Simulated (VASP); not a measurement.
# CuO (Cc) in VASP: reference runs

Reference runs on CuO: the cell as given and a disturbed copy.

Program: VASP 6.6.1. These are calculated values, not measurements. Logs are shortened: lines on timing, memory, paths and dates and some standing lists are left out, and cuts for length are marked.

**1. Starting point**

Symmetry: Cc, No. 9, monoclinic system. Conventional cell: a = 4.689 Å, b = 3.427 Å, c = 5.132 Å, α = 90.00°, β = 99.65°, γ = 90.00°. Cu (site symmetry 1) is surrounded by 4 O at 1.91 to 2.02 Å. Around O (site symmetry 1) lie 4 Cu at 1.91 to 2.02 Å.

**2. Single point, PBE**

The input, INCAR:

```
SYSTEM = CuO
PREC = Accurate
ENCUT = 520
EDIFF = 1E-7
ISMEAR = -1
SIGMA = 0.05
LREAL = .False.
LASPH = .True.
NELM = 100
ALGO = Normal
ISIF = 2
LWAVE = .False.
LCHARG = .True.
GGA = PE
LELF = .True.
LVHAR = .True.
NBANDS = 25
```

The input, KPOINTS:

```
Automatic mesh
0
Gamma
  10 10 5
  0 0 0
```

The input, POSCAR:

```
CuO
1.0
    2.3446497600     -1.7133998200      0.0000000000
    2.3446497600      1.7133998200      0.0000000000
   -0.8605499100      0.0000000000      5.0594394800
Cu O
2 2
Direct
    0.0032000000      0.4968000000      0.0000000000
    0.4968000000      0.0032000000      0.5000000000
    0.5714000000      0.4056000000      0.2537000000
    0.4056000000      0.5714000000      0.7537000000
```

Potentials or basis: VASP PAW PBE potentials, release 64 (Cu, O).

On the command line:

```sh
$ cat potpaw_PBE.64/Cu/POTCAR potpaw_PBE.64/O/POTCAR > POTCAR
$ mpirun -np 1 vasp_std > vasp.out
```

OUTCAR:

```text
SYSTEM = CuO
   PREC = Accurate
   ENCUT = 520
   EDIFF = 1E-7
   ISMEAR = -1
   LREAL = .False.
   LASPH = .True.
   NELM = 100
   ISIF = 2
   GGA = PE

 ion  position               nearest neighbor table
   1  0.003  0.497  0.000-   4 1.91   3 1.93   4 1.98   3 2.02
   2  0.497  0.003  0.500-   3 1.91   4 1.93   3 1.98   4 2.02
   3  0.571  0.406  0.254-   2 1.91   1 1.93   2 1.98   1 2.02
   4  0.406  0.571  0.754-   1 1.91   2 1.93   1 1.98   2 2.02

  LATTYP: Found a base centered monoclinic cell.
 ALAT       =     4.6892995200
 B/A-ratio  =     0.7307700490
 C/A-ratio  =     1.0944283419
 COS(beta)  =    -0.1676798045

  Lattice vectors:

 A1 = (   2.3446497600,  -1.7133998200,   0.0000000000)
 A2 = (   2.3446497600,   1.7133998200,   0.0000000000)
 A3 = (  -0.8605499100,   0.0000000000,   5.0594394800)

Analysis of symmetry for initial positions (statically):
=====================================================================
 Subroutine PRICEL returns:
 Original cell was already a primitive cell.

 Routine SETGRP: Setting up the symmetry group for a
 base centered monoclinic supercell.

 Subroutine GETGRP returns: Found  2 space group operations
 (whereof  1 operations were pure point group operations)
 out of a pool of  4 trial point group operations.

The static configuration has the point symmetry C_1 .
 The point group associated with its full space group is C_1h.

Analysis of symmetry for dynamics (positions and initial velocities):
=====================================================================
 Subroutine PRICEL returns:
 Original cell was already a primitive cell.

 Routine SETGRP: Setting up the symmetry group for a
 base centered monoclinic supercell.

 Subroutine GETGRP returns: Found  2 space group operations
 (whereof  1 operations were pure point group operations)
 out of a pool of  4 trial point group operations.

The dynamic configuration has the point symmetry C_1 .
 The point group associated with its full space group is C_1h.

 Subroutine INISYM returns: Found  2 space group operations
 (whereof  1 operations are pure point group operations),
 and found     1 'primitive' translations

----------------------------------------------------------------------------------------

                                     Primitive cell

  volume of cell :      40.6508

  direct lattice vectors                    reciprocal lattice vectors
     2.344649760 -1.713399820  0.000000000     0.213251467 -0.291817470  0.036271514
     2.344649760  1.713399820  0.000000000     0.213251467  0.291817470  0.036271514
    -0.860549910  0.000000000  5.059439480     0.000000000  0.000000000  0.197650353

  length of vectors
     2.903983719  2.903983719  5.132102298     0.363248188  0.363248188  0.197650353

  position of ions in fractional coordinates (direct lattice)
     0.003200000  0.496800000  0.000000000
     0.496800000  0.003200000  0.500000000
     0.571400000  0.405600000  0.253700000
     0.405600000  0.571400000  0.753700000

  ion indices of the primitive-cell ions
   primitive index   ion index
                 1           1
                 2           2
                 3           3
                 4           4

----------------------------------------------------------------------------------------

 KPOINTS: Automatic mesh

Automatic generation of k-mesh.
 Grid dimensions read from file:
 generate k-points for:   10   10    5

 Generating k-lattice:

  Cartesian coordinates                     Fractional coordinates (reciprocal lattice)
     0.021325147 -0.029181747  0.003627151     0.100000000  0.000000000  0.000000000
     0.021325147  0.029181747  0.003627151     0.000000000  0.100000000  0.000000000
     0.000000000  0.000000000  0.039530071     0.000000000  0.000000000  0.200000000

  Length of vectors
     0.036324819  0.036324819  0.039530071

  Shift w.r.t. Gamma in fractional coordinates (k-lattice)
     0.000000000  0.000000000  0.000000000

 Subroutine IBZKPT returns following result:
 ===========================================

 Found    141 irreducible k-points:

 Following reciprocal coordinates:
            Coordinates               Weight
  0.000000  0.000000  0.000000      1.000000
  0.100000 -0.000000 -0.000000      4.000000
  0.200000 -0.000000 -0.000000      4.000000
  0.300000  0.000000  0.000000      4.000000
  0.400000  0.000000  0.000000      4.000000
  0.500000  0.000000 -0.000000      2.000000
[... 16 lines left out ...]
  0.300000  0.300000  0.000000      2.000000
  0.400000  0.300000 -0.000000      4.000000
 [... further k-points ...]
   k-points           NKPTS =    141   k-points in BZ     NKDIM =    141   number of bands    NBANDS=     25
   number of dos      NEDOS =    301   number of ions     NIONS =      4
   total plane-waves  NPLWV =  23040
   dimension x,y,z NGX =    24 NGY =   24 NGZ =   40
   dimension x,y,z NGXF=    48 NGYF=   48 NGZF=   80
   ions per type =               2   2
   NGX,Y,Z   is equivalent  to a cutoff of  13.74, 13.74, 12.96 a.u.
   NGXF,Y,Z  is equivalent  to a cutoff of  27.48, 27.48, 25.91 a.u.
 SYSTEM =  CuO
   PREC   = accura    normal or accurate (medium, high low for compatibility)
   ISTART =      0    job   : 0-new  1-cont  2-samecut
   ICHARG =      2    charge: 1-file 2-atom 10-const
   ISPIN  =      1    spin polarized calculation?
   LNONCOLLINEAR =      F non collinear calculations
   LSORBIT =      F    spin-orbit coupling
   LASPH  =      T    aspherical Exc in radial PAW
   ENCUT  =  520.0 eV  38.22 Ry    6.18 a.u.   5.40  5.40  9.54*2*pi/ulx,y,z
   NELM   =    100;   NELMIN=  2; NELMDL= -5     # of ELM steps
   EDIFF  = 0.1E-06   stopping-criterion for ELM
   LREAL  =      F    real-space projection
   EDIFFG = 0.1E-05   stopping-criterion for IOM
   NSW    =      0    number of steps for IOM
   IBRION =     -1    ionic relax: 0-MD 1-quasi-New 2-CG
   NFREE  =      0    steps in history (QN), initial steepest desc. (CG)
   ISIF   =      2    stress and relaxation
   ISYM   =      2    0-nonsym 1-usesym 2-fastsym
   POTIM  = 0.5000    time-step for ionic-motion
   TEBEG  =    0.0;   TEEND  =   0.0 temperature during run
   PSTRESS=    0.0 pullay stress
   NELECT =      34.0000    total number of electrons
   NUPDOWN=      -1.0000    fix difference up-down
   EMIN   =  10.00;   EMAX   =-10.00  energy-range for DOS
   EFERMI =   0.00;   METHOD = LEGACY
   ISMEAR =    -1;   SIGMA  =   0.05  broadening in eV -4-tet -1-fermi 0-gaus
   EFERMI_NEDOS =   21; number of points for ismear=-14 and -15
   IALGO  =     38    algorithm
   IMIX   =      4    mixing-type and parameters
     AMIX     =   0.40;   BMIX     =  1.00
     AMIX_MAG =   1.60;   BMIX_MAG =  1.00
  volume/ion in A,a.u.               =      10.16        68.58
  Fermi-wavevector in a.u.,A,eV,Ry     =   1.542451  2.914810 32.370379  2.379156
  Thomas-Fermi vector in A             =   2.648254
   LORBIT       =      0    0 simple, 1 ext, 2 COOP (PROOUT), +10 PAW based schemes
   GGA     = PE    functional components
   LHFCALC =     F    Hartree Fock is set to
   AEXX    =    0.0000 exact exchange contribution
   IVDW    =     0    specifies the selected vdW correction
   LEPSILON=     F    determine dielectric tensor
   LRPA    =     F    only Hartree local field effects (RPA)
 non-spin polarized calculation
  energy-cutoff  :      520.00
  volume of cell :       40.65
 maximum number of plane-waves:      1129
 NGX is ok and might be reduce to    24
   NGX = 11   NGY = 11   NGZ = 19

 number of electron      33.9999999 magnetization

 Free energy of the ion-electron system (eV)
  ---------------------------------------------------
  ext. energy  EPLUGINS =         0.00000000
  ---------------------------------------------------
  free energy    TOTEN  =       -19.48857683 eV

  energy without entropy =      -19.46940317  energy(sigma->0) =      -19.47899000

 E-fermi :   5.6765     XC(G=0): -11.8989

 val. band max:        5.6592825761   @ k =  -0.2000   0.3000   0.4000
 cond. band min:       5.6789984071   @ k =  -0.4000   0.2000   0.4000
 fundamental gap:      0.0197158310
 Fermi energy:         5.6765124737

 k-point     1 :       0.0000    0.0000    0.0000
  band No.  band energies     occupation
      1     -14.2263      2.00000
      2     -12.9127      2.00000
      3      -2.4368      2.00000
      4       0.1489      2.00000
      5       0.5077      2.00000
      6       2.2989      2.00000
[... 17 lines left out ...]
     24      22.0628      0.00000
     25      22.4433      0.00000

 k-point     2 :       0.1000   -0.0000   -0.0000
  band No.  band energies     occupation
      1     -14.1593      2.00000
      2     -12.8911      2.00000
      3      -2.3271      2.00000
      4       0.1311      2.00000
      5       0.4816      2.00000
      6       1.5735      2.00000
[... 17 lines left out ...]
     24      21.5689      0.00000
     25      22.5914      0.00000

 k-point     3 :       0.2000   -0.0000   -0.0000
  band No.  band energies     occupation
      1     -13.9774      2.00000
      2     -12.8344      2.00000
      3      -2.0337      2.00000
      4       0.0644      2.00000
      5       0.3560      2.00000
      6       0.5854      2.00000
[... 17 lines left out ...]
     24      20.7325      0.00000
     25      22.1390      0.00000

 k-point     4 :       0.3000    0.0000    0.0000
  band No.  band energies     occupation
      1     -13.7380      2.00000
      2     -12.7632      2.00000
      3      -1.6638      2.00000
      4      -0.5577      2.00000
      5      -0.0095      2.00000
      6       0.4830      2.00000
[... 17 lines left out ...]
     24      19.6115      0.00000
     25      21.7449      0.00000
[... 477 lines left out ...]
 k-point    22 :      -0.2000    0.2000    0.0000
  band No.  band energies     occupation
      1     -13.6829      2.00000
      2     -12.7374      2.00000
      3      -1.5657      2.00000
      4      -0.1166      2.00000
      5      -0.0228      2.00000
      6       0.2863      2.00000
[... 17 lines left out ...]
     24      19.4951      0.00000
     25      19.6856      0.00000

 k-point    23 :       0.3000    0.3000    0.0000
  band No.  band energies     occupation
      1     -13.4405      2.00000
      2     -12.7129      2.00000
      3      -1.1036      2.00000
      4      -0.6335      2.00000
      5       0.3734      2.00000
      6       0.3983      2.00000
[... 17 lines left out ...]
     24      20.2506      0.00000
     25      20.5907      0.00000

 k-point    24 :       0.4000    0.3000   -0.0000
  band No.  band energies     occupation
      1     -13.2547      2.00000
      2     -12.6660      2.00000
      3      -1.1188      2.00000
      4      -0.8153      2.00000
      5       0.1557      2.00000
      6       0.3352      2.00000
[... 17 lines left out ...]
     24      19.0330      0.00000
     25      20.1196      0.00000

 [... further k-points ...]

------------------------ aborting loop because EDIFF is reached ----------------------------------------

  FORCE on cell =-STRESS in cart. coord.  units (eV):
  Direction    XX          YY          ZZ          XY          YZ          ZX
  --------------------------------------------------------------------------------------
  -------------------------------------------------------------------------------------
  Total        1.5967452      1.7619869      1.4824316      0.0000000      0.0000000     -0.4631698
  in kB       62.9328065     69.4455086     58.4273465      0.0000000      0.0000000    -18.2549964
  external PRESSURE =      63.6018872 kB  Pullay stress =       0.0000000 kB

 VOLUME and BASIS-vectors are now :
 -----------------------------------------------------------------------------
  energy-cutoff  :      520.00
  volume of cell :       40.65
      direct lattice vectors                 reciprocal lattice vectors
     2.344649760 -1.713399820  0.000000000     0.213251467 -0.291817470  0.036271514
     2.344649760  1.713399820  0.000000000     0.213251467  0.291817470  0.036271514
    -0.860549910  0.000000000  5.059439480     0.000000000  0.000000000  0.197650353

 POSITION                                       TOTAL-FORCE (eV/Angst)
 -----------------------------------------------------------------------------------
      1.17232      0.84573      0.00000        -0.652468      0.363564      0.254718
      0.74205     -0.84573      2.52972        -0.652468     -0.363564      0.254718
      2.07240     -0.28408      1.28358         0.652468      0.265270     -0.254718
      1.64213      0.28408      3.81330         0.652468     -0.265270     -0.254718
 -----------------------------------------------------------------------------------
    total drift:                               -0.000149      0.000000     -0.000508

  FREE ENERGIE OF THE ION-ELECTRON SYSTEM (eV)
  ---------------------------------------------------
  free  energy   TOTEN  =       -19.4885768301 eV

  energy  without entropy=      -19.4694031680  energy(sigma->0) =      -19.47899000
```

Run time: 78 s. Hardware: 1 thread of Intel Xeon 6975P-C (Granite Rapids), shared host; peak memory 0.25 GiB.

What came out:

* Free energy: -19.4886 eV
* Pressure: 6.4 GPa
* Largest force: 0.789 eV/Å
* Band gap on the k mesh: none (metal or under the smearing width)

Forces on the atoms (eV/Å):
```
Cu  -0.652  0.364  0.255
Cu  -0.652 -0.364  0.255
O    0.652  0.265 -0.255
O    0.652 -0.265 -0.255
```

Caveat: the run has no spin polarisation; semilocal functionals often make such compounds metallic where correlation or magnetic order opens a gap, which also shifts bond lengths.

(Continued in part 2 of 2.)
